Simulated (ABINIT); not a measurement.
TiRh:

```
Rh Ti
1.0
     2.98800    0.00000    0.00000
     0.00000    2.98800    0.00000
     0.00000    0.00000    3.35000
Rh Ti
1 1
Cartesian
  0.0000 0.0000 0.0000
  1.4940 1.4940 1.6750
```

* Program: ABINIT 10.8.3 (patched build)
* Task: relaxation of cell and atoms
* Functional: PBEsol
* Potentials or basis: JTH PAW PBE v2.0
* Cutoff: 435 eV
* k mesh: 9 × 9 × 8
* Occupations: fermi-dirac, width 0.05 eV
* Spin: no spin polarisation

At the start: pressure -6.3 GPa; volume 14.95 Å³/atom.

Question: Where does the relaxation end?

Answer: Over 5 steps the energy falls by 13.0 meV/atom and the volume is 14.47 Å³/atom (-3.2 %); space group P4/mmm (No. 123, to 0.05 Å).

Step by step:
| step | energy change (eV) | largest force (eV/Å) | pressure (GPa) | volume (Å³) |
| --- | --- | --- | --- | --- |
| 1 | 0.0000 | 0.0000 | -6.34 | 29.91 |
| 2 | -0.0174 | 0.0000 | -2.67 | 29.33 |
| 3 | -0.0223 | 0.0000 | 0.48 | 28.89 |
| 4 | -0.0232 | 0.0000 | 0.52 | 28.88 |
| 5 | -0.0260 | 0.0000 | 0.10 | 28.94 |

Final structure:
```
Rh Ti
1.0
     2.92405    0.00000    0.00000
     0.00000    2.92405    0.00000
     0.00000    0.00000    3.38460
Rh Ti
1 1
Cartesian
  0.0000 0.0000 0.0000
  1.4620 1.4620 1.6923
```

Caveat: the PAW data sets were made with another functional, which shifts forces and pressure a little.

Timing: a run of the PBEsol cell relaxation behind this (2 atoms in its input) took 1.8 min of wall time on one thread of AMD EPYC 9R45 (Zen 5). Launch command: `abinit run.abi > log 2>&1`. The host was shared, so the time is rough.
